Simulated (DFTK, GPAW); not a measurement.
This is a calculation of HgF2 for DFTK 0.8.2. Atoms were shifted at random by some hundredths of an Å from the given cell, which wasn't relaxed again for these runs. 

The input run.jl:

```julia
using DFTK
using PseudoPotentialData
using Unitful, UnitfulAtomic
using LinearAlgebra, Printf
include("save.jl")
disable_threading()

# lattice vectors are the columns
lattice = austrip(1u"Å") * [           0.0           2.77           2.77;
                     2.77            0.0           2.77;
                     2.77           2.77            0.0]
symbols   = [:Hg, :F, :F]
positions = [[-0.018416, 0.001352, 0.000994],
             [0.755413, 0.748491, 0.74728],
             [0.255978, 0.257596, 0.243304]]
pseudopotentials = PseudoFamily("dojo.nc.sr.pbesol.v0_4_1.standard.upf")
elements = Dict(s => ElementPsp(s, pseudopotentials) for s in unique(symbols))
atoms    = [elements[s] for s in symbols]

build_model(lattice, positions; symmetries=true) =
    model_DFT(lattice, atoms, positions;
              functionals=PBEsol(),
              temperature=austrip(0.05u"eV"),
              smearing=Smearing.FermiDirac(),
              symmetries)
Ecut  = 42.0  # hartree
kgrid = [8, 8, 8]
tol   = 1e-6
to_GPa = ustrip(uconvert(u"GPa", 1u"hartree/bohr^3"))

model = build_model(lattice, positions)
basis = PlaneWaveBasis(model; Ecut, kgrid)
display(basis)
scfres = self_consistent_field(basis;
                               tol,
                               nbandsalg=AdaptiveBands(model; n_bands_converge=22))
display(scfres.energies)
@printf "Fermi level: %.6f eV\n" ustrip(auconvert(u"eV", something(scfres.εF, NaN)))
forces = compute_forces_cart(scfres)
println("Forces (eV/Å)")
for (s, f) in zip(symbols, forces)
    @printf "%-3s %12.6f %12.6f %12.6f\n" s ustrip.(auconvert.(u"eV/Å", f))...
end
stress = compute_stresses_cart(scfres)
println("Stress (GPa)")
display(round.(stress * to_GPa; digits=4))
println("Levels at the first k-point (eV): ", round.(ustrip.(auconvert.(u"eV", scfres.eigenvalues[1][1:scfres.n_bands_converge])); digits=4))
save_scf!(scfres; forces, stress)
```

Potentials or basis: dojo.nc.sr.pbesol.v0_4_1.standard.upf (PBEsol).

Run with:

```bash
$ julia --threads=1 run.jl  # save.jl only writes the numbers to a file and isn't shown; printed stress counts tension as positive
```

Problem. Set up the same calculation for GPAW 26.7.0 (ASE script). Potentials or basis there: PAW data sets generated for this functional, cutoff 800 eV.

Solution. As run (cutoffs and basis follow the program's own potentials, and thresholds, step limits or extra output files can differ):

The input run.py:

```python
from ase import Atoms
from ase.dft.bandgap import bandgap
from ase.io import write
from ase.units import GPa
from gpaw import GPAW, PW, setup_paths

setup_paths.insert(0, '.')

atoms = Atoms(['Hg', 'F', 'F'],
              cell=[[0.0, 2.77, 2.77],
                    [2.77, 0.0, 2.77],
                    [2.77, 2.77, 0.0]],
              scaled_positions=[[-0.018416, 0.001352, 0.000994],
                                [0.755413, 0.748491, 0.74728],
                                [0.255978, 0.257596, 0.243304]],
              pbc=True)

calc = GPAW(mode=PW(800),
            xc='PBEsol',
            kpts={'size': (8, 8, 8), 'gamma': True},
            occupations={'name': 'fermi-dirac', 'width': 0.05},
            nbands=24,
            convergence={'density': 1e-05, 'energy': 1e-05},
            maxiter=150,
            txt='gpaw.txt')
atoms.calc = calc
energy = atoms.get_potential_energy()
forces = atoms.get_forces()
stress = atoms.get_stress()
calc.write('gs.gpw')
write('result.traj', atoms)
print(f'Energy: {energy:.6f} eV')
print('Forces (eV/A):')
print(forces.round(4))
print('Stress (GPa):', (stress / GPa).round(3))
print('Fermi level:', round(calc.get_fermi_level(), 4), 'eV')
print(f'Gap: {bandgap(calc)[0]:.4f} eV, direct: {bandgap(calc, direct=True)[0]:.4f} eV')
```

Potentials or basis: PAW data sets generated in the run's folder for this functional, pw.

Run with:

```bash
$ gpaw-setup -f PBEsol F Hg
$ OMP_NUM_THREADS=1 python run.py
```

Both were run:

|  | DFTK | GPAW |
| --- | --- | --- |
| Pressure | 0.0 GPa | -0.6 GPa |
| Largest force | 0.355 eV/Å | 0.390 eV/Å |

The potentials hold 34 and 32 valence electrons a cell.

Pressure is positive in compression.

Wall times with 3 atoms in the input: PBEsol single point in GPAW, 6.5 min on one thread of Intel Xeon Platinum 8259CL (Skylake/Cascade Lake). The hosts were shared, so the times are rough.
